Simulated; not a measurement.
# YMg: a single-point run

Aim: a sound single-point run of YMg. The structure is shown as the input types it.

Computed with an electronic-structure code (DFT, r2SCAN, PAW with the program's default frozen-core files, scalar-relativistic, unless a step's input says otherwise).

### 1 The starting structure

Symmetry: Pm-3m, No. 221, cubic system. The conventional cell has a = 3.757 Å, b = 3.757 Å, c = 3.757 Å, α = 90.00°, β = 90.00°, γ = 90.00°. Y (site symmetry m-3m) is surrounded by 8 Mg at 3.25 Å. Around Mg (site symmetry m-3m) lie 8 Y at 3.25 Å.

Coordinates:

```
CELL_PARAMETERS angstrom
3.75710 0.00000 0.00000
0.00000 3.75710 0.00000
0.00000 0.00000 3.75710
ATOMIC_POSITIONS crystal
Y 0.00000 0.00000 0.00000
Mg 0.50000 0.50000 0.50000
```

### 2 The calculation

input.yaml

```yaml
crystal:
  lattice:
    - [3.7571030486, 0.0, 0.0]
    - [0.0, 3.7571030486, 0.0]
    - [0.0, 0.0, 3.7571030486]
  atoms:
    - { symbol: "Y", position: [0.0, 0.0, 0.0] }
    - { symbol: Mg, position: [0.5, 0.5, 0.5] }
kpoints:
  mp_grid: { grid: [9, 9, 9] }
scf:
  occupations: { method: fermi_dirac, width: 0.08 }
  max_iter: 75
hamiltonian:
  xc: r2scan
  pseudopotentials: { kind: paw }
output:
  forces: true
  stress: true
  eigenvalues: true
  efg: { contact_densities: true }
basis:
  ecutrho_ratio: 2
```

Run with:

```console
> dft run input.yaml --threads 1 --pin off --max-ram 2048MiB --backend cpu --events-out ev --progress --plain --runs-dir out
```

**Question.** How will this run end, and is anything wrong with its input?

The run converged and reported no error, with warnings (cutoff below recommended, gradients without spin orbit). Its log warns: «basis.ecutrho_ratio = 2 (ecutrho = 1000 eV) is below the records' recommended 2000 eV»

In the input, basis.ecutrho_ratio is 2. The risk: density grid too coarse. It still converged here, which does not make the setting sound.

The test: delete basis.ecutrho_ratio (the default then holds).

Of two timed runs behind this (inputs of 2 atoms), the shorter took 5.6 s of wall time and the longer 5.7 s, on one thread of Arm Neoverse V2. The hosts were shared, and the program was a development build.
